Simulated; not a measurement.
**Calculated 14N nuclear quadrupole resonance for Li2HN**

Cell: a computed structure from the Materials Project (it need not be an observed phase).

Space group Pnma (No. 62); a = 7.8392, b = 3.6005, c = 4.9175 Å.

```csv
site,Wyckoff,site symmetry,x,y,z
Li1,4c,.m.,0.6018,0.2500,0.0357
Li5,4c,.m.,0.7023,0.2500,0.5900
H,4c,.m.,0.9215,0.2500,0.1069
N,4c,.m.,0.8525,0.2500,0.2858
```

One atom of each set is listed.

Level of theory: DFT, PBE, plane waves and PAW, scalar-relativistic, 420 eV cutoff, Γ-centred 4×8×6 k-points, Fermi–Dirac smearing 0.02 eV.

14N: I = 1, Q = 20.44 mb (year-2017 value). Static lattice, zero field.

Problem. The simulated lines lie at 0.256, 2.11, 2.36 MHz. What are |C_Q|, η and |V_zz| at N?

Solution. For I = 1 the lines are ν± = (3/4)|C_Q|(1 ± η/3) and ν₀ = |C_Q|η/2. Here |C_Q| = 2.98 MHz, η = 0.17 and |V_zz| = 6.03 × 10²¹ V/m². The calculation gives V_zz positive; the lines don't show the sign. The site has 1 H at 1.03 Å, 3 Li at 1.90–2.09 Å; also 5 Li at 2.14–3.31 Å.

At N V_zz points along its shortest bond, to H (within 4°).

A run of the calculation behind this (16 atoms in its input) took 26 s on one thread of Arm Neoverse V2. Launch command: `dft run input.yaml --threads 1 --pin off --max-ram 2560MiB --backend cpu --events-out ev --progress --plain --runs-dir out`. The host was shared with other jobs. The program was a development build.
